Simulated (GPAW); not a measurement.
Crystal: CuPd.

```
Pd Cu
1.0
     1.51733   -2.19697    0.00000
     1.51733    2.19697    0.00000
     0.00000    0.00000    4.18800
Pd Cu
1 1
Direct
  0.50000 0.50000 0.50000
  0.00000 0.00000 0.00000
```

The cell comes from a database or a generator and needn't be the stable form of this composition.

| Quantity | Value |
| --- | --- |
| Program | GPAW 26.7.0 |
| Task | relaxation of cell and atoms |
| Functional | PBEsol |
| Dispersion | D3(BJ) |
| Potentials or basis | PAW data sets generated in the run's folder for this functional |
| Cutoff | 600 eV |
| Basis | pw |
| k mesh | 8 × 8 × 5 |
| Occupations | fermi-dirac, width 0.05 eV |
| Spin | no spin polarisation |

At the start: pressure -13.7 GPa; volume 13.96 Å³/atom.

Question: How do energy, volume and symmetry change on relaxing?

Answer: Over 15 steps the energy falls by 56.7 meV/atom and the volume is 12.84 Å³/atom (-8.0 %); space group Cmmm (No. 65, to 0.05 Å).

Step by step:
| step | energy change (eV) | largest force (eV/Å) | pressure (GPa) | volume (Å³) |
| --- | --- | --- | --- | --- |
| 1 | 0.0000 | 0.0000 | -13.73 | 27.92 |
| 2 | -0.0529 | 0.0000 | -10.25 | 27.21 |
| 3 | -0.1039 | 0.0000 | 1.90 | 25.41 |
| 4 | -0.1054 | 0.0000 | -0.16 | 25.67 |
| 5 | -0.1055 | 0.0000 | -0.01 | 25.65 |
| 6 | -0.1056 | 0.0000 | 0.31 | 25.61 |
| 7 | -0.1060 | 0.0000 | 0.79 | 25.55 |
| 8 | -0.1068 | 0.0000 | 1.69 | 25.44 |
| 9 | -0.1086 | 0.0000 | 2.74 | 25.33 |
| 10 | -0.0956 | 0.0000 | 3.73 | 25.29 |
| 11 | -0.1113 | 0.0000 | 1.66 | 25.46 |
| 12 | -0.1123 | 0.0000 | 1.00 | 25.54 |
| 13 | -0.1133 | 0.0000 | -0.12 | 25.69 |
| 14 | -0.1133 | 0.0000 | -0.10 | 25.69 |
| 15 | -0.1133 | 0.0000 | -0.03 | 25.68 |

Final structure:
```cif
data_structure
_symmetry_space_group_name_H-M 'P 1'
_symmetry_Int_Tables_number 1
_cell_length_a 2.5981
_cell_length_b 2.5981
_cell_length_c 4.2153
_cell_angle_alpha 90.000
_cell_angle_beta 90.000
_cell_angle_gamma 115.526
_cell_volume 25.68
loop_
_atom_site_label
_atom_site_type_symbol
_atom_site_fract_x
_atom_site_fract_y
_atom_site_fract_z
_atom_site_occupancy
Pd1 Pd 0.50000 0.50000 0.50000 1
Cu1 Cu 0.00000 0.00000 0.00000 1
```

Caveat: with these Cu and Au data sets, volumes or pressures lay over 1.5 % or 2 GPa off other programs in two to four cells of ten; the real-space grid changes only in steps as the cell moves; pairwise dispersion overbinds metals, which lowers pressure and volume.

Time and hardware: the PBEsol+D3(BJ) cell relaxation behind this (2 atoms in its input) needed 4.7 min of wall time on one thread of Arm Neoverse V2. The host was shared, so the time is rough.
